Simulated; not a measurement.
## AlIr: enthalpy against pressure

AlIr, Pm-3m, a = 3.016 Å. The structure is a Materials Project entry; whether it is the stable form wasn't checked. The program: PBE, PAW, 420 eV, Γ-centred 14×14×14 mesh on 2 atoms, Gaussian smearing 0.10 eV; no spin polarisation. Cell and atoms are relaxed at each pressure, and no other structure is tried, so the rows at high pressure may lie past a change of phase. y is the enthalpy over the state at zero pressure; there V0 = 13.712 Å³/atom. The pressures are the targets, met within 0.07 GPa.

```
P (GPa) y (eV/atom)
   -2.0      -0.1719
    0.0       0.0000
    2.0       0.1704
    5.0       0.4234
   10.0       0.8386
   20.0            ?
   40.0       3.1918
```

Q: Fit y = c1 P + c2 P² + c3 P³ to the other rows, say what c1 and c2 mean, and predict the missing value.

A: Least squares on the rows shown. y = 0.085563 P − 0.00017928 P² + 8.7663×10⁻⁷ P³. Since dH/dP = V, c1 is V0: 0.085563 eV/GPa × 160.2 = 13.707 Å³ against 13.712; c2 = −V0/(2B0) gives B0 = 239 GPa, where a Birch–Murnaghan fit to the volumes of the same runs (not shown) gives 230 GPa. At P = 20.0 the fit asked for gives 1.6466 eV/atom. The run gave 1.6470 eV/atom, so the fit is 0.0004 eV/atom too low, a small miss on the scale of the series.

Spin–orbit coupling is left out, which can shift energies with elements as heavy as these.

Timing: 7 of the runs behind this (inputs of 2 atoms) took 6 to 20 s of wall time each (median 16 s), on 1 to 2 threads of Intel Xeon Platinum 8559C (Emerald Rapids), where recorded. Of these: PBE cell relaxation, 6 s on 2 threads. Some hosts were shared with other jobs. The program was a development build.
